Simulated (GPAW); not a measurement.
# PbO (Litharge) (P4/nmm) in GPAW: single point with PBEsol

Aim: the single point of PbO (Litharge) with PBEsol.

Everything below comes from runs of GPAW 26.7.0. Logs are shortened: lines on timing, memory, paths and dates and some standing lists are left out, and cuts for length are marked. The log counts tension as positive stress, the text compression.

## Step 1: The undisturbed crystal

It takes space group P4/nmm (No. 129, tetragonal). The conventional cell has a = 3.990 Å, b = 3.990 Å, c = 5.010 Å, α = 90.00°, β = 90.00°, γ = 90.00°. Pb (site symmetry 4mm) has 4 O at 2.33 Å as nearest neighbours. O (site symmetry -4m2) is surrounded by 4 Pb at 2.33 Å.

## Step 2: Single point, PBEsol (atoms moved at random, drawn with an rms of 0.05 Å)

run.py reads:

```python
from ase import Atoms
from ase.dft.bandgap import bandgap
from ase.io import write
from ase.units import GPa
from ase.parallel import parprint
from gpaw import GPAW, PW, setup_paths

setup_paths.insert(0, '.')

atoms = Atoms(['Pb', 'Pb', 'O', 'O'],
              cell=[[3.99, 0.0, 0.0],
                    [0.0, 3.99, 0.0],
                    [0.0, 0.0, 5.01]],
              scaled_positions=[[0.50251, 0.000286, 0.764071],
                                [-0.010529, 0.507817, 0.247432],
                                [0.494756, 0.506561, -0.00222],
                                [-0.006269, 0.01242, 0.008244]],
              pbc=True)

calc = GPAW(mode=PW(800),
            xc='PBEsol',
            kpts={'size': (7, 7, 6), 'gamma': True},
            occupations={'name': 'fermi-dirac', 'width': 0.05},
            nbands=33,
            convergence={'density': 1e-05, 'energy': 1e-05},
            maxiter=150,
            txt='gpaw.txt')
atoms.calc = calc
energy = atoms.get_potential_energy()
forces = atoms.get_forces()
stress = atoms.get_stress()
calc.write('gs.gpw')
write('result.traj', atoms)
parprint(f'Energy: {energy:.6f} eV')
parprint('Forces (eV/A):')
parprint(forces.round(4))
parprint('Stress (GPa):', (stress / GPa).round(3))
parprint('Fermi level:', round(calc.get_fermi_level(), 4), 'eV')
parprint(f'Gap: {bandgap(calc)[0]:.4f} eV, direct: {bandgap(calc, direct=True)[0]:.4f} eV')
```

Potentials or basis: PAW data sets generated in the run's folder for this functional, pw.

The run is started by

```
gpaw-setup -f PBEsol O Pb
OMP_NUM_THREADS=1 mpirun -n 4 gpaw python run.py
```

gpaw.txt:

```text
__  _  _
 | _ |_)|_||  |
 |__||  | ||/\| - 26.7.0

Input parameters:
  mode=PW(ecut=800.0),
  convergence={'density': 1e-05, 'energy': 1e-05},
  kpts=MonkhorstPack(size=(7, 7, 6), gamma=True),
  maxiter=150,
  nbands=33,
  occupations=Occupations(name='fermi-dirac', width=0.05),
  xc=XC(name='PBEsol')

Diagonalizing LCAO Hamiltonian
Converting LCAO to pw mode
   .---------.
  /|   O     |
 * |         |
 | |  Pb     |
 | |         |
 | |        Pb
 | .---------.
 |/         /
 *---------O

Atoms  # Å, Bohr magnetons
|   | symbol |         x |        y |         z |    initial magnetic moments |
|---|--------|-----------|----------|-----------|-----------------------------|
| 0 |     Pb |  2.005015 | 0.001141 |  3.827996 | ( 0.0000,  0.0000,  0.0000) |
| 1 |     Pb | -0.042011 | 2.026190 |  1.239634 | ( 0.0000,  0.0000,  0.0000) |
| 2 |      O |  1.974076 | 2.021178 | -0.011122 | ( 0.0000,  0.0000,  0.0000) |
| 3 |      O | -0.025013 | 0.049556 |  0.041302 | ( 0.0000,  0.0000,  0.0000) |

Unit cell  # Å
| periodic |        x |        y |        z |  lengths |    angles |
|----------|----------|----------|----------|----------|-----------|
|      yes | 3.990000 | 0.000000 | 0.000000 | 3.990000 | 90.000000 |
|      yes | 0.000000 | 3.990000 | 0.000000 | 3.990000 | 90.000000 |
|      yes | 0.000000 | 0.000000 | 5.010000 | 5.010000 | 90.000000 |

Number of symmetries: 1
Symmetry operations  # r_c * U_cc + t_c -> r_c
|   | kind |            matrix            |
|---|------|------------------------------|
| 0 |  E   |  1, 0, 0,  0, 1, 0,  0, 0, 1 |

BZ-sampling:
  Number of BZ points: 294
  Number of IBZ points: 148

  Monkhorst-Pack size: [7, 7, 6]
  Monkhorst-Pack shift: [0.0, 0.0, 0.08333333333333333]

K-points  # in reciprocal-cell coordinates
|     |                                coordinates |     weight |
|-----|--------------------------------------------|------------|
|   0 | (  0.00000000,   0.00000000,   0.00000000) | 0.00340136 |
|   1 | (  0.00000000,   0.00000000,   0.16666667) | 0.00680272 |
|   2 | (  0.00000000,   0.00000000,   0.33333333) | 0.00680272 |
|   3 | (  0.00000000,   0.00000000,   0.50000000) | 0.00340136 |
|   4 | (  0.00000000,   0.14285714,  -0.33333333) | 0.00680272 |
|   5 | (  0.00000000,   0.14285714,  -0.16666667) | 0.00680272 |
|   6 | (  0.00000000,   0.14285714,   0.00000000) | 0.00680272 |
|   7 | (  0.00000000,   0.14285714,   0.16666667) | 0.00680272 |
|   8 | (  0.00000000,   0.14285714,   0.33333333) | 0.00680272 |
|   9 | (  0.00000000,   0.14285714,   0.50000000) | 0.00680272 |
| ... |                                            |            |
| 147 | (  0.42857143,   0.42857143,   0.50000000) | 0.00680272 |

Plane wave coefficients: 4123
Cutoff: 800.0 eV

Spin-components: 1 (collinear spins)
Bands:           33
Projectors:      22
Spin-degeneracy: 2
Datatype:        complex128

Parallelization:
  kpt:    4
  domain: 1
  band:   1

Density:
  Valence electrons: 40.0
  Components: 1
  Grid points: [27 27 35]
  Charge: 0.0  # |e|

Potential:
  Grid points: [27 27 35]

species:
  Pb:
    name:    Lead
    Z:       82.0
    valence: 14
    core:    68
    charge:  0.0  # [|e|]
    compensation charges:
      type: gauss
      rc: 0.38  # [Å]
      lmax: 2
    cutoffs:
      filter: 2.36  # [Å]
      core: 2.43  # [Å]
    projectors
    | kind |    occ | energy [eV] | rcut [Å] |
    |------|--------|-------------|----------|
    |   6s |  2.000 |     -12.024 |    1.259 |
    |   6p |  2.000 |      -3.525 |    1.275 |
    |   5d | 10.000 |     -21.194 |    1.217 |
    |    s |        |      15.187 |    1.259 |
    |    p |        |      23.686 |    1.275 |
    |    d |        |       6.017 |    1.217 |

    Using partial waves for Pb as LCAO basis

  O:
    name:    Oxygen
    Z:       8.0
    valence: 6
    core:    2
    charge:  0.0  # [|e|]
    compensation charges:
      type: gauss
      rc: 0.21  # [Å]
      lmax: 2
    cutoffs:
      filter: 1.17  # [Å]
      core: 0.83  # [Å]
    projectors
    | kind |    occ | energy [eV] | rcut [Å] |
    |------|--------|-------------|----------|
    |   2s |  2.000 |     -23.808 |    0.688 |
    |   2p |  4.000 |      -8.972 |    0.598 |
    |    s |        |       3.404 |    0.688 |
    |    p |        |      18.239 |    0.598 |
    |    d |        |       0.000 |    0.619 |

    Using partial waves for O as LCAO basis

Reference energy: -1138313.922394  # eV

eigensolver:
  PPCG
  Converge bands: occupied
  niter=2

density mixing:
  MSR1-Mixer
  Pratt-step length: 0.05
  Maximum mixing coefficient: 0.75
  Old densities: 10
  SVD Regularization: 0.005
  Good broyden scale: 1.0
  Trust region scale: 1.0
  Backstep threshold: 4.0
  History deletion threshold: 6.0
  Fourier metric: weight=20.0, sigma=0.015

occupation numbers:
  Fermi-Dirac:
    width: 0.0500  # eV

poisson solver:
  ecut: 6400.0  # eV

xc functional:
  name: PBEsol with 2 nearest neighbor stencil

convergence criteria:
- Maximum integral of absolute [dens]ity change: 1e-05 electrons / valence electron
- Maximum [total energy] change in last 3 cyles: 1e-05 eV / valence electron
- Maximum integral of absolute [eigenst]ate change: 4e-08 eV^2 / valence electron
maximum number of iterations: 150

SCF iterations
|iter     | |      energy | eigst |  dens |
|---------|-|-------------|-------|-------|
|iter:   1| |  -27.652334 | +0.14 |       |
|iter:   2| |  -26.352223 | -1.21 | -0.98 |
|iter:   3| |  -23.861654 | -0.74 | -1.05 |
|iter:   4| |  -23.825170 | -2.75 | -1.52 |
|iter:   5| |  -23.813803 | -2.74 | -1.72 |
|iter:   6| |  -23.813790 | -3.79 | -2.57 |
|iter:   7| |  -23.813914c| -4.98 | -3.02 |
|iter:   8| |  -23.813893c| -5.35 | -3.54 |
|iter:   9| |  -23.813890c| -6.53 | -3.83 |
|iter:  10| |  -23.813890c| -7.30 | -4.40 |
|iter:  11| |  -23.813890c| -7.61c| -4.73 |
|iter:  12| |  -23.813890c| -7.99c| -5.61c|

Converged in 12 steps
Energy contributions relative to reference atoms: (reference = -1138313.922394)

Energy contributions:
  Kinetic:          37.011732
  Coulomb:         -37.129094
  Zero:              0.161948
  External:          0.000000
  Xc:              -23.858475
  Entropy:          -0.000000
  Spinorbit:         0.000000
  ----------------------------
  Free energy:     -23.813890
  Extrapolated:    -23.813890

dipole moment: (26.682752, -26.791986, 1.117752)  # |e|*Ang

Fermi level: 6.100
Eigenvalues  # (at kpt = [0.000, 0.000, 0.000])
| band index |      eig [eV] | occ [0-2] |
|------------|---------------|-----------|
|          0 |       -12.728 |     2.000 |
|        ... |               |           |
|         12 |        -1.677 |     2.000 |
|         13 |        -1.297 |     2.000 |
|         14 |         1.213 |     2.000 |
|         15 |         1.263 |     2.000 |
|         16 |         3.752 |     2.000 |
|         17 |         3.822 |     2.000 |
[... 8 lines left out ...]
|         26 |        12.779 |     0.000 |
|         27 |        13.366 |     0.000 |
|        ... |               |           |
|         32 |        21.554 |     0.000 |

Gap: 1.287 eV
Transition (v -> c):
  (s=0, k=0, n=19, [0.00, 0.00, 0.00]) -> (s=0, k=144, n=20, [0.43, 0.43, 0.00])
Direct/indirect transitions are different
Direct gap: 2.279 eV
Transition at: (s=0, k=144, n=19, [0.43, 0.43, 0.00])

Forces  # eV/Ang
|        x |        y |        z |
|----------|----------|----------|
| -0.14648 |  0.13701 |  0.40320 |  # Pb   0
|  0.10208 |  0.01018 | -0.61791 |  # Pb   1
| -0.03161 |  0.00424 |  0.27030 |  # O    2
|  0.07610 | -0.15144 | -0.05556 |  # O    3

Stress tensor  # eV/Ang^3
|         x |        y |         z |
|-----------|----------|-----------|
|  0.015445 | 0.000076 | -0.003101 |
|  0.000076 | 0.007455 |  0.001303 |
| -0.003101 | 0.001303 |  0.013277 |

# Writing to gs.gpw (mode='')
```

stdout:

```text
Energy: -23.813890 eV
Forces (eV/A):
[[-0.1465  0.137   0.4032]
 [ 0.1021  0.0102 -0.6179]
 [-0.0316  0.0042  0.2703]
 [ 0.0761 -0.1514 -0.0556]]
Stress (GPa): [ 2.474  1.194  2.127  0.209 -0.497  0.012]
Fermi level: 6.1 eV
Gap: 1.2866 eV, direct: 2.2787 eV
```

Run time: 3.2 min. Hardware: 4 MPI ranks of Arm Neoverse N1, shared host; peak memory 0.31 GiB.

Results:

| Item | Value |
| --- | --- |
| Free energy | -23.8139 eV |
| Pressure | -1.9 GPa |
| Largest force | 0.626 eV/Å |
| Band gap on the k mesh | 1.29 eV, indirect (least direct gap 2.28 eV) |

Forces in eV/Å, atoms in the order of the input:
```
Pb  -0.146  0.137  0.403
Pb   0.102  0.010 -0.618
O   -0.032  0.004  0.270
O    0.076 -0.151 -0.056
```

Caveat: spin-orbit coupling is left out, which as a rule narrows the gap of such compounds by several tenths of an eV; an odd mesh through Γ misses points on the zone boundary, where band edges often lie.
